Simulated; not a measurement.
Compressing RhTe: a fit and a missing row

RhTe, P6_3/mmc, a = 4.007 Å, c = 5.604 Å. The structure is a COD entry; whether it is the stable form wasn't checked. The program: PBEsol, PAW, 420 eV, Γ-centred 12×12×8 mesh on 4 atoms, Gaussian smearing 0.10 eV; no spin polarisation. Shape and atoms are relaxed at each volume; pressure is positive in compression.

| V (Å³/atom) | P (GPa) |
| --- | --- |
| 17.141 | ? |
| 17.726 | 17.34 |
| 18.310 | 10.50 |
| 18.895 | 4.78 |
| 19.479 | 0.03 |
| 20.063 | -3.94 |
| 20.648 | -7.25 |
| 21.427 | -10.79 |

Problem. Take V0 = 19.479 Å³/atom, count pressures from its P0 = 0.03 GPa, fit the third-order Birch–Murnaghan form to the other rows, and predict the missing pressure.

Solution. With the Eulerian strain f = ½[(V0/V)^(2/3) − 1] and y = (P − P0)/[3f(1 + 2f)^(5/2)], the form is the line y = B0 + 1.5 B0 (B0′ − 4) f. Rows (f, y): 0.03244, 152.0; 0.02106, 149.5; 0.01025, 146.8; -0.00975, 142.6; -0.01905, 140.4; -0.03078, 137.3. Means f = 0.0006950, y = 144.77; Σ(Δf)² = 0.003003, ΣΔfΔy = 0.6893; the slope is their ratio. y = 144.6 + 229.5 f GPa, so B0 = 144.6 GPa and B0′ = 4 + 2 × (229.5)/(3 × 144.6) = 5.06. At V = 17.141, f = 0.04449, y = 154.81 and P = 25.60 GPa. The run gave 25.56 GPa, so the fit is 0.04 GPa too high, a small miss on the scale of the series.

Wall-clock times with 4 atoms in the input, where recorded: PBEsol fixed-volume relaxation (7 runs), 31 to 49 s each; PBEsol cell relaxation, 80 s. They ran on one thread of Arm Neoverse V1 or Arm Neoverse V2. This isn't a like-for-like benchmark. The hosts were shared, and the program was a development build.
